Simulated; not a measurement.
Input and command of a plane-wave DFT calculation:

```yaml
crystal:
  lattice:
    - [2.9957098944, -0.0013001591, -0.0079911964]
    - [-1.498980918, 2.5702489783, 0.0118660425]
    - [-0.0198384307, 0.0225613005, 7.2616920331]
  atoms:
    - { symbol: Al, position: [0.000618701, -0.0026100766, 0.2733424764] }
    - { symbol: Al, position: [-0.0005516533, 0.0048673601, 0.725968404] }
    - { symbol: O, position: [0.3325445145, 0.6682343766, 0.1957498861] }
    - { symbol: O, position: [0.6687928676, 0.332652465, 0.8022938837] }
    - { symbol: O, position: [-0.0014044297, -0.0031441252, 0.5026453499] }
basis:
  ecutwfc: 420
kpoints:
  mp_grid: { grid: [12, 12, 4] }
hamiltonian:
  xc: lda
scf:
  occupations: { method: gaussian, width: 0.05 }
output:
  forces: true
  stress: true
  eigenvalues: true
```

```bash
dft run input.yaml --threads 1 --pin off --max-ram 2560MiB --backend cpu --events-out ev --progress --plain --runs-dir out
```

Processor: Intel(R) Xeon(R) Processor @ 2.50GHz (Skylake/Cascade Lake), 1 thread, on a host shared with other jobs.

**Question.** Estimate time, memory and problem size.

**Answer.** About 40 s on 1 thread of Intel(R) Xeon(R) Processor @ 2.50GHz (Skylake/Cascade Lake), with other jobs on the host, peak memory 0.56 GiB. It solves 17 bands at 292 k points (the mesh reduced by symmetry) with about 1057 plane waves, in 6 SCF iterations.
